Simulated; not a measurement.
# MoAs2 at several levels of theory

One geometry, relaxed with PBE, and single points on it; plane waves with PAW potentials, scalar-relativistic unless the row names spin-orbit coupling. No spin polarisation. Meshes are on the primitive cell of 6 atoms. Gaps are the least over mesh and band path; pressure is positive in compression. Smearing is Gaussian, 0.10 eV.

Space group C2/m (No. 12). a = 9.146 Å, b = 3.327 Å, c = 7.765 Å, α = 90.00°, β = 119.18°, γ = 90.00°
| atom | site | symmetry | x | y | z |
| --- | --- | --- | --- | --- | --- |
| Mo | 4i | m | 0.8469 | 0.5000 | 0.2988 |
| As | 4i | m | 0.6465 | 0.0000 | 0.0325 |
| As | 4i | m | 0.9026 | 0.0000 | 0.6064 |

```json
{"level": "PBE", "cutoff (eV)": "420", "k mesh": "12×12×6", "gap (eV)": "0", "pressure (GPa)": "0.0", "rough cost with bands (core-min)": "5"}
```

Task: What do r2SCAN, PBE with spin-orbit coupling, PBEsol give on the same cell?

Result:
| level | cutoff (eV) | k mesh | gap (eV) | pressure (GPa) | rough cost with bands (core-min) |
| --- | --- | --- | --- | --- | --- |
| r2SCAN | 500 | 12×12×6 | 0 | -2.3 | 9 |
| PBE with spin-orbit coupling | 420 | 12×12×6 | 0 | 0.0 | 19 |
| PBEsol | 420 | 12×12×6 | 0 | -5.5 | 5 |

Hardware used for the timed runs behind this: 2 threads of Arm Neoverse V2. The hosts were shared with other jobs. The program was a development build.
